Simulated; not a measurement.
W: two-dimensional strain map

Theory: DFT PBE, scalar-relativistic, plane waves, PAW. The runs took a 420 eV cutoff, a Γ-centred 20×20×20 mesh and Gaussian smearing (0.15 eV). Spin–orbit coupling is left out, which can shift energies with elements as heavy as these. No spin polarisation. Energies are free energies at this smearing, counted from the undisturbed cell; pressure is positive in compression.

The starting cell (as given, not relaxed at this level; it stands at -3.1 GPa):

```
CELL_PARAMETERS angstrom
-1.59730 1.59730 1.59730
1.59730 -1.59730 1.59730
1.59730 1.59730 -1.59730
ATOMIC_POSITIONS crystal
W 0.00000 0.00000 0.00000
```

The cell is strained by p along both x and y and by q along z, fractional coordinates fixed. Points are written (p, q).

p was sampled at -0.050, -0.025, 0.000, 0.025, 0.050 and q at -0.050, -0.025, 0.000, 0.025, 0.050.

**Question.** Where on the computed points is the energy highest, and how high?

**Answer.** At (-0.050, -0.050): 347.8 meV/atom.

**Question.** Away from (0, 0), which computed point is lowest?

**Answer.** (0.000, -0.025): 9.4 meV/atom.

The map, in meV/atom:

```
 p \ q  -0.050  -0.025  0.000  0.025  0.050
-0.050   347.8   237.1  169.1  136.4  132.1
-0.025   144.4    67.5   31.5   29.8   55.7
 0.000    57.0     9.4    0.0   23.2   73.3
 0.025    63.8    43.2   57.1  101.0  170.2
 0.050   146.7   150.7  185.7  247.6  332.6
```

Time and hardware: 21 of the runs behind this (PBE single point) took 2.4 to 8.7 s of wall time each (median 6 s), on one thread of Arm Neoverse V1 or Arm Neoverse V2. Launch command: `dft run input.yaml --threads 1 --pin off --max-ram 2560MiB --backend cpu --events-out ev --progress --plain --runs-dir out`. The hosts were shared with other jobs. The program was a development build.
